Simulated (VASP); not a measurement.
LiBr: single point with PBEsol

The system is LiBr.

```
CELL_PARAMETERS angstrom
4.13987 0.00000 0.00000
-2.06994 3.58523 0.00000
0.00000 0.00000 6.69329
ATOMIC_POSITIONS crystal
Li 0.66667 0.33333 0.87688
Li 0.33333 0.66667 0.37688
Br 0.66667 0.33333 0.49812
Br 0.33333 0.66667 0.99812
```

The cell comes from a database or a generator and needn't be the stable form of this composition.

| Quantity | Value |
| --- | --- |
| Program | VASP 6.6.1 |
| Task | single point |
| Functional | PBEsol |
| Potentials or basis | VASP PAW PBE potentials, release 64 (Li_sv, Br) |
| Cutoff | 520 eV |
| k mesh | 9 × 9 × 4 |
| Occupations | gaussian, width 0.05 eV |
| Spin | no spin polarisation |

The band gap on the k mesh is 4.82 eV, direct.

Forces in eV/Å, atoms in the order of the input:
```
Li   0.000  0.000 -0.003
Li   0.000  0.000 -0.003
Br   0.000  0.000  0.003
Br   0.000  0.000  0.003
```

Levels at points of the mesh, in eV from the valence-band top:
| k point | band 6 | band 7 | band 8 | band 9 | band 10 | band 11 | band 12 | band 13 | band 14 | band 15 |
| --- | --- | --- | --- | --- | --- | --- | --- | --- | --- | --- |
| (0.00, 0.00, 0.00) | -0.39 | -0.39 | -0.04 | -0.04 | 0.00 | 4.82 | 6.82 | 8.59 | 8.59 | 8.96 |
| (0.00, 0.00, 0.50) | -1.26 | -0.22 | -0.22 | -0.22 | -0.22 | 6.16 | 6.16 | 8.82 | 8.82 | 8.82 |

Wall time 29 s on 1 thread of Intel(R) Xeon(R) 6975P-C (Granite Rapids) (shared host), peak memory 0.24 GiB.

Caveat: the PAW data sets were made with another functional, which shifts forces and pressure a little; an odd mesh through Γ misses points on the zone boundary, where band edges often lie. As with any semilocal functional, this PBEsol gap is likely too small.
